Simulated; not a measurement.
Crystal: CdNi3N.

```xyz
5
Lattice="3.8483 0.0000 0.0000 0.0000 3.8483 0.0000 0.0000 0.0000 3.8483" Properties=species:S:1:pos:R:3 pbc="T T T"
Cd    0.0000    0.0000    0.0000
Ni    1.9242    1.9242    0.0000
Ni    1.9242    0.0000    1.9242
Ni    0.0000    1.9242    1.9242
N     1.9242    1.9242    1.9242
```

- Program: an electronic-structure code
- Task: single point
- Functional: PBE
- Potentials or basis: built-in PAW
- Cutoff: 420 eV (not typed: the program's choice for these potentials)
- k mesh: 7 × 7 × 7
- Occupations: fermi-dirac, width 0.05 eV
- Spin: collinear spin, ferromagnetic start
- Starting moments: [0.0, 1.0, 1.0, 1.0, 0.0] μB

On this cell: pressure 1.2 GPa; largest force zero by symmetry; net moment 0.00 μB per cell; band gap on the k mesh none (metal or under the smearing width).

The same run follows on a disturbed copy (atoms moved at random, drawn with an rms of 0.05 Å):

```
Cd Ni N
1.0
     3.84830    0.00000    0.00000
     0.00000    3.84830    0.00000
     0.00000    0.00000    3.84830
Cd Ni N
1 3 1
Direct
  0.99119 0.00636 0.00856
  0.50120 0.50912 0.00479
  0.51108 0.98698 0.49013
  0.99337 0.49803 0.50742
  0.50727 0.50273 0.50098
```

Problem. What changes?

Solution. The energy (extrapolated to zero smearing) moves by +14.8 meV/atom; pressure 2.1 GPa; largest force 0.966 eV/Å; net moment 0.00 μB per cell; band gap on the k mesh none (metal or under the smearing width).

Forces in eV/Å, atoms in the order of the input:
```
Cd   0.465 -0.049 -0.293
Ni  -0.183 -0.244 -0.236
Ni  -0.428  0.765  0.407
Ni   0.675  0.028 -0.019
N   -0.529 -0.500  0.141
```

Stress tensor (GPa, compression positive):
```
 2.19 -0.01 -0.29
-0.01  2.42  0.10
-0.29  0.10  1.84
```

Caveats: the starting moments weren't kept.

Run times: of two timed runs behind this (PBE single point; inputs of 5 atoms), the shorter needed 12 s of wall time and the longer 3 min, on 2 threads of Arm Neoverse N1. Launch command: `dft run input.yaml --threads 2 --pin off --max-ram 5120MiB --backend cpu --events-out ev --progress --plain --runs-dir out`. The hosts were shared, and the program was a development build.
